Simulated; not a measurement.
A 4-atom cell of CaCN2 started from a crystallographic database at its r2SCAN+rVV10 geometry, run in a plane-wave code at 4 levels of theory. Calculated for a static, non-magnetic cell.

The LDA input:
```yaml
crystal:
  lattice:
    - [1.8299924743, 1.0565466477, 4.9317421381]
    - [-1.8299924743, 1.0565466477, 4.9317421381]
    - [0.0, -2.1130932953, 4.9317421381]
  atoms:
    - { symbol: Ca, position: [0.0, 0.0, 0.0] }
    - { symbol: C, position: [0.5, 0.5, 0.5] }
    - { symbol: "N", position: [0.5829692468, 0.5829692468, 0.5829692468] }
    - { symbol: "N", position: [0.4170307532, 0.4170307532, 0.4170307532] }
kpoints:
  mp_grid: { grid: [8, 8, 8] }
  band_path:
    path:
      - [0.0, 0.0, 0.0]
      - [0.5, 0.5, 0.5]
      - [0.8027358736, 0.1972641264, 0.5]
      - [0.5, -0.1972641264, 0.1972641264]
      - [0.5, 0.0, 0.0]
      - [0.3486320632, -0.3486320632, 0.0]
      - [0.6513679368, 0.0, 0.3486320632]
      - [0.5, 0.0, 0.5]
    npoints: 1
hamiltonian:
  xc: lda
scf:
  occupations: { method: fixed }
  n_extra_bands: 5
output:
  forces: true
  stress: true
  eigenvalues: true
```

Main results, then, where recorded, the levels near the gap in eV from the Fermi energy (columns number the bands from 0), one row a point of the path (Γ, T, H₂, H₀, L, S₀, S₂, F):
```
Crystal: 4 atoms, lattice volume = 57.212 Å³
Symmetry: 12 space group operations
Space group: R-3m (ITA 166)
```
```
Basis set: ecut = 420 eV, 1121 PW (Γ), FFT grids on a1−a3, a2−a3, a3
k-points: 65 of 512
SCF 1 converged in 7 iterations: F = -2767.024665 eV  dr2 = 4.52e-9
Free energy (F): -2767.024665 eV
Fermi energy:    4.633519 eV
--- Forces (eV/Å), atoms counted from 1 ---
  atom   1  Ca      0.00000      0.00000      0.00000
  atom   2  C       0.00000      0.00000      0.00000
  atom   3  N       0.00000      0.00000      0.16147
  atom   4  N       0.00000      0.00000    -0.16147
--- Stress (GPa, compression-positive) ---
       -3.091415       0.000000       0.000000
        0.000000      -3.091415       0.000000
        0.000000       0.000000      -2.724982
  P = ⅓ Tr σ = -2.9693 GPa (-29.693 kbar)
```
```tsv
band_7	band_8	band_9	band_10	band_11	band_12	band_13	band_14
-3.879	-3.879	-3.460	-1.071	-1.071	3.337	5.975	5.975
-4.570	-4.204	-4.204	0.000	0.000	4.167	4.372	4.372
-4.849	-4.833	-4.251	-1.455	-0.858	5.199	5.207	5.779
-4.849	-4.833	-4.251	-1.455	-0.858	5.199	5.207	5.779
-5.129	-4.353	-4.345	-0.955	-0.469	3.699	5.395	6.425
-4.893	-4.859	-4.210	-1.414	-0.892	5.009	5.534	5.688
-4.893	-4.859	-4.210	-1.414	-0.892	5.009	5.534	5.688
-5.122	-4.195	-4.068	-1.826	-0.833	4.321	5.988	6.404
```

LDA gives an indirect gap of 3.34 eV, from T to Γ; the least direct gap is 4.17 eV at T.

r2SCAN. Against the first input these blocks differ (the band path and keys that only write files left aside):
```yaml
hamiltonian:
  xc: r2scan
```

```
Basis set: ecut = 500 eV, 1463 PW (Γ), FFT grids on a1−a3, a2−a3, a3
k-points: 65 of 512
SCF 1 converged in 7 iterations: F = -2847.062936 eV  dr2 = 3.72e-8
Free energy (F): -2847.062936 eV
Fermi energy:    4.696671 eV
--- Forces (eV/Å), atoms counted from 1 ---
  atom   1  Ca      0.00000      0.00000      0.00000
  atom   2  C       0.00000      0.00000      0.00000
  atom   3  N       0.00000      0.00000    -0.08235
  atom   4  N       0.00000      0.00000      0.08235
--- Stress (GPa, compression-positive) ---
        0.932738       0.000000       0.000000
        0.000000       0.932738       0.000000
        0.000000       0.000000       0.221255
  P = ⅓ Tr σ = 0.6956 GPa (6.956 kbar)
```
```tsv
band_7	band_8	band_9	band_10	band_11	band_12	band_13	band_14
-3.998	-3.998	-3.744	-1.043	-1.043	4.034	6.691	6.691
-5.145	-4.326	-4.326	0.000	0.000	4.888	4.994	4.994
-4.968	-4.940	-4.501	-1.420	-0.838	5.834	5.856	6.521
-4.968	-4.940	-4.501	-1.420	-0.838	5.834	5.856	6.521
-5.579	-4.577	-4.463	-0.956	-0.472	4.342	6.036	7.140
-4.998	-4.971	-4.458	-1.378	-0.873	5.656	6.190	6.396
-4.998	-4.971	-4.458	-1.378	-0.873	5.656	6.190	6.396
-5.236	-4.325	-4.318	-1.781	-0.810	5.036	6.596	7.046
```

With r2SCAN the valence top lies at T and the conduction bottom at Γ, 4.03 eV higher; the smallest vertical gap, at L, is 4.81 eV. With the atoms held, the mean pressure is +0.70 GPa (compression positive).

r2SCANh. Against the first input these blocks differ (the band path and keys that only write files left aside):
```yaml
kpoints:
  mp_grid: { grid: [6, 6, 6] }
hamiltonian:
  xc: r2scanh
```

```
Basis set: ecut = 500 eV, 1463 PW (Γ), FFT grids on a1−a2, a2, −a2+a3
k-points: 32 of 216
SCF 1 stopped early in 3 iterations: F = -2847.063331 eV  dr2 = 1.29e-3
SCF 2 stopped early in 6 iterations: F = -2846.667725 eV  dr2 = 1.28e-7
hybrid outer 1: dexx = +5.166e-4 eV, tail = 6.21e-7 eV
SCF 3 converged in 3 iterations: F = -2846.667730 eV  dr2 = 5.21e-10
hybrid outer 2: dexx = +4.112e-9 eV, tail = 1.27e-9 eV, Δε = 5.49e-4 eV, ΔF = 1.02e-3 eV/Å
Free energy (F): -2846.667730 eV
Fermi energy:    4.283315 eV
--- Forces (eV/Å), atoms counted from 1 ---
  atom   1  Ca      0.00000      0.00000      0.00000
  atom   2  C       0.00000      0.00000      0.00000
  atom   3  N       0.00000      0.00000    -0.41064
  atom   4  N       0.00000      0.00000      0.41064
--- Stress (GPa, compression-positive) ---
        0.913090       0.000000       0.000000
        0.000000       0.913090       0.000000
        0.000000       0.000000      -2.215665
  P = ⅓ Tr σ = -0.1298 GPa (-1.298 kbar)
```
```tsv
band_7	band_8	band_9	band_10	band_11	band_12	band_13	band_14
-4.148	-4.148	-3.939	-1.071	-1.071	4.718	7.608	7.608
-5.372	-4.491	-4.491	0.000	0.000	5.550	5.807	5.807
-5.155	-5.128	-4.717	-1.480	-0.872	6.644	6.681	7.390
-5.155	-5.128	-4.717	-1.480	-0.872	6.644	6.681	7.390
-5.792	-4.786	-4.631	-1.005	-0.498	5.114	6.896	8.026
-5.187	-5.160	-4.671	-1.437	-0.909	6.461	7.024	7.258
-5.187	-5.160	-4.671	-1.437	-0.909	6.461	7.024	7.258
-5.437	-4.535	-4.483	-1.853	-0.833	5.823	7.399	7.880
```

With r2SCANh the valence top lies at T and the conduction bottom at Γ, 4.72 eV higher; the smallest vertical gap, at T, is 5.55 eV. The mean stress is close to zero (-0.1 GPa). (The program warns that its thresholds are loose for a hybrid's stress.)

Problem. In the first input these blocks are replaced (the band path and keys that only write files left aside):
```yaml
kpoints:
  mp_grid: { grid: [6, 6, 6] }
hamiltonian:
  xc: pbe0
```
What comes out?

Solution.
```
Basis set: ecut = 420 eV, 1121 PW (Γ), FFT grids on a1−a2, a2, −a2+a3
k-points: 32 of 216
SCF 1 stopped early in 2 iterations: F = -2839.316570 eV  dr2 = 1.91e-4
SCF 2 stopped early in 7 iterations: F = -2840.279414 eV  dr2 = 5.51e-6
hybrid outer 1: dexx = +1.444e-2 eV, tail = 4.06e-5 eV
SCF 3 converged in 6 iterations: F = -2840.279633 eV  dr2 = 8.27e-10
hybrid outer 2: dexx = +1.915e-6 eV, tail = 1.86e-8 eV, Δε = 1.80e-3 eV, ΔF = 1.36e-2 eV/Å
SCF 4 converged in 2 iterations: F = -2840.279633 eV  dr2 = 1.57e-10
hybrid outer 3: dexx = +4.982e-10 eV, tail = 3.33e-10 eV, Δε = 4.40e-5 eV, ΔF = 8.13e-5 eV/Å
Free energy (F): -2840.279633 eV
Fermi energy:    3.832085 eV
--- Forces (eV/Å), atoms counted from 1 ---
  atom   1  Ca      0.00000      0.00000      0.00000
  atom   2  C       0.00000      0.00000      0.00000
  atom   3  N       0.00000      0.00000    -0.53182
  atom   4  N       0.00000      0.00000      0.53182
--- Stress (GPa, compression-positive) ---
        1.668630       0.000000       0.000000
        0.000000       1.668630       0.000000
        0.000000       0.000000      -2.628730
  P = ⅓ Tr σ = 0.2362 GPa (2.362 kbar)
```
```tsv
band_7	band_8	band_9	band_10	band_11	band_12	band_13	band_14
-4.291	-4.291	-4.095	-1.111	-1.111	5.592	8.611	8.611
-5.470	-4.648	-4.648	0.000	0.000	6.404	6.692	6.692
-5.321	-5.299	-4.904	-1.553	-0.911	7.538	7.593	8.354
-5.321	-5.299	-4.904	-1.553	-0.911	7.538	7.593	8.354
-5.986	-4.969	-4.790	-1.053	-0.529	5.988	7.817	9.003
-5.360	-5.330	-4.854	-1.509	-0.950	7.345	7.941	8.235
-5.360	-5.330	-4.854	-1.509	-0.950	7.345	7.941	8.235
-5.615	-4.714	-4.638	-1.939	-0.865	6.729	8.305	8.781
```
The PBE0 gap is indirect, 5.59 eV (T to Γ), below the direct gap of 6.40 eV at T. The mean pressure at these positions is +0.2 GPa, compression counted positive. (The program warns that its thresholds are loose for a hybrid's stress.)

Small level splittings and stresses of the hybrids carry the error of their coarser meshes.

Totals of different functionals can't be compared.

Run times: 7 timed runs behind this (inputs of 4 atoms) needed 2.5 s to 2.5 min of wall time each (median 27 s), on 2 threads of Arm Neoverse V1. Of these: LDA single point, 2.5 s; PBE band structure, 3.2 s; r2SCAN single point, 5.8 s; r2SCAN+rVV10 relaxation, 36 s; PBE0 single point, 2 min; r2SCANh single point, 2.5 min. Launch command: `dft run input.yaml --threads 2 --pin off --max-ram 2211MiB --backend cpu --events-out ev --progress --plain --runs-dir out`. Each time covers all that its run computed. The hosts were shared, and the program was a development build.
